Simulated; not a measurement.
## AgI: the effect of screening

AgI:

```
I Ag
1.0
     3.85500    0.00000    0.00000
     0.00000    3.85500    0.00000
     0.00000    0.00000    3.85500
I Ag
1 1
Direct
  0.50000 0.50000 0.50000
  0.00000 0.00000 0.00000
```

Measurements of this composition are mostly on another form, of space group No. 229.

Alike in all runs:

```yaml
Program: an electronic-structure code
Task: single point
Functional: HSE06 form with a typed share of exact exchange
Potentials_or_basis: built-in PAW
Cutoff: "420 eV (not typed: the program's choice for these potentials)"
k_mesh: 4 × 4 × 4
Occupations: fermi-dirac, width 0.05 eV
Spin: no spin polarisation
Screening_1/Å: 0.6
Share_of_exact_exchange: 0.25
```

**Question.** One run gave: gap on the mesh 0.82 eV; pressure 0.5 GPa. Which screening did it use?
A. 0.15
B. 0.4
C. 0.2
D. 0.6
E. 0.3

**Answer.** E.

```csv
screening,gap on the mesh (eV),pressure (GPa)
0.1,1.30,0.3
0.15,1.15,0.3
0.2,1.02,0.4
0.3,0.82,0.5
0.4,0.66,0.5
0.6,0.43,0.6
```

Caveats: spin-orbit coupling is left out, which moves the levels of the heavy elements; the PAW data sets come from PBE, with cores solved anew for the run's functional, which leaves a small shift of forces and pressure; the thresholds are loose for stress.

A k mesh can miss the band edges.

Timing: 6 timed runs behind this (inputs of 2 atoms) took 8 to 8.2 s of wall time each (median 8.1 s), on 2 threads of Intel Xeon 6975P-C (Granite Rapids). Launch command: `dft run input.yaml --threads 2 --pin off --max-ram 5632MiB --backend cpu --events-out ev --progress --plain --runs-dir out`. The hosts were shared, and the program was a development build.
